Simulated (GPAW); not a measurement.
BiO:

```
Bi O
1.0
     1.99990    1.15464    3.12233
    -1.99990    1.15464    3.12233
     0.00000   -2.30928    3.12233
Bi O
1 1
Cartesian
  0.0000 0.0000 0.0681
  0.0000 0.0000 2.5078
```

The cell comes from a database or a generator and needn't be the stable form of this composition.

Base run:

```yaml
Program: GPAW 26.7.0
Functional: PBE
Potentials_or_basis: GPAW PAW data sets (gpaw-data 1.2.1)
Cutoff: 650 eV
Basis: pw
k_mesh: 7 × 7 × 7
Occupations: fermi-dirac, width 0.05 eV
Spin: no spin polarisation
```

Its results: band gap on the k mesh none (metal or under the smearing width); pressure -0.9 GPa; largest force 0.012 eV/Å.

**Question.** The run is repeated on the same cell with these changes: potentials or basis from GPAW PAW data sets (gpaw-data 1.2.1) to PAW data sets generated in the run's folder for this functional; cutoff from 650 eV to 600 eV. What comes out?

**Answer.** Band gap on the k mesh none (metal or under the smearing width); pressure -2.0 GPa; largest force 0.012 eV/Å.

Caveats: the cutoff is short for stress and forces, so pressures can be off by a GPa or more; spin-orbit coupling is left out, which moves the levels of the heavy elements; an odd number of electrons without spin polarisation forces a metal; a magnetic or distorted state may lie lower.

Time and hardware: of two timed runs behind this (PBE single point; inputs of 2 atoms), the shorter needed 23 s of wall time and the longer 28 s, on one thread of Arm Neoverse V2 or Intel Xeon Platinum 8375C (Ice Lake). The hosts were shared, so the times are rough.
